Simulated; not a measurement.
CuPd: band structure with PBEsol

CuPd:

```xyz
2
Lattice="1.5173 -2.1970 0.0000 1.5173 2.1970 0.0000 0.0000 0.0000 4.1880" Properties=species:S:1:pos:R:3 pbc="T T T"
Pd    1.5173    0.0000    2.0940
Cu    0.0000    0.0000    0.0000
```

The cell comes from a database or a generator and needn't be the stable form of this composition.

| Item | Value |
| --- | --- |
| Program | unnamed code |
| Task | band structure |
| Functional | PBEsol |
| Potentials or basis | all-electron LAPW, relativistic spinors |
| Cutoff | 297 eV (chosen from the basis error) |
| Basis error allowed | 0.001 eV/atom |
| k mesh | 8 × 8 × 5 |
| Occupations | fermi-dirac, width 0.05 eV |
| Spin | spin-orbit coupling, no magnetisation |

```yaml
Pressure: -8.4 GPa
Band_gap_along_the_path: none (metal or under the smearing width)
```

Stress tensor (GPa, compression positive):
```
-8.84  0.00  0.00
 0.00 -8.01  0.00
 0.00  0.00 -8.30
```

Levels at the corners of the path, in eV from the Fermi level:
```tsv
point	band 44	band 45	band 46	band 47	band 48	band 49
Γ	-0.97	-0.67	-0.67	0.03	0.03	1.02
X	-0.96	-0.70	-0.70	3.48	3.48	3.75
S	-1.08	-0.33	-0.33	0.84	0.84	2.81
R	-0.46	0.28	0.28	0.35	0.35	1.08
A	-0.74	-0.66	-0.66	5.10	5.10	5.91
Z	-1.41	-1.39	-1.39	-1.19	-1.19	-0.68
Γ	-0.97	-0.67	-0.67	0.03	0.03	1.02
Y	-0.23	0.29	0.29	0.57	0.57	5.62
```

Run time: 5.2 min on 1 thread of Intel(R) Xeon(R) Processor @ 2.50GHz (Skylake/Cascade Lake), with other jobs on the host, peak memory 0.72 GiB.

Caveat: the k mesh is thin for a metal, which can move the energy by tens of meV per atom.
